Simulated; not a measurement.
# WO$_{3}$: computed properties

All numbers below come from DFT PBE, scalar-relativistic, plane waves, PAW.

Cutoff 420 eV; k points 6×6×4 on the computed 16-atom cell (Γ-centred); Gaussian smearing, width 0.02 eV; no spin polarisation.

The structure is relaxed at this level of theory with its symmetry kept.

```
W O
1.0
     5.38192    0.00000    0.09357
     0.00000    5.36267    0.00000
    -0.14352    0.00000    7.87298
W O
4 12
Direct
  0.25018 0.27058 0.28199
  0.74982 0.77058 0.21801
  0.74982 0.72942 0.71801
  0.25018 0.22942 0.78199
  0.00175 0.99840 0.23344
  0.99825 0.49840 0.26656
  0.99825 0.00160 0.76656
  0.00175 0.50160 0.73344
  0.49558 0.99585 0.23341
  0.50442 0.49585 0.26659
  0.50442 0.00415 0.76659
  0.49558 0.50415 0.73341
  0.25010 0.28032 0.00382
  0.74990 0.78032 0.49618
  0.74990 0.71968 0.99618
  0.25010 0.21968 0.50382
```

```
Space group                                                       : P2_1/c (No. 14)
Volume per atom                                                   : 14.21 Å³
Formation energy from the elements' standard states (uncorrected) : -2.169 eV/atom
Kohn–Sham band gap                                                : 1.63 eV
Löwdin character of the top 1 eV of the valence band              : O 2p 98 %
Löwdin character of the lowest 1 eV of the conduction band        : W 5d 72 %, O 2p 25 %
```

Spin-orbit coupling is left out, which matters for the bands of heavy elements.

Cost: 1 run of about 2.9 core-minutes, on Intel Xeon 6975P-C (Granite Rapids) (shared hosts).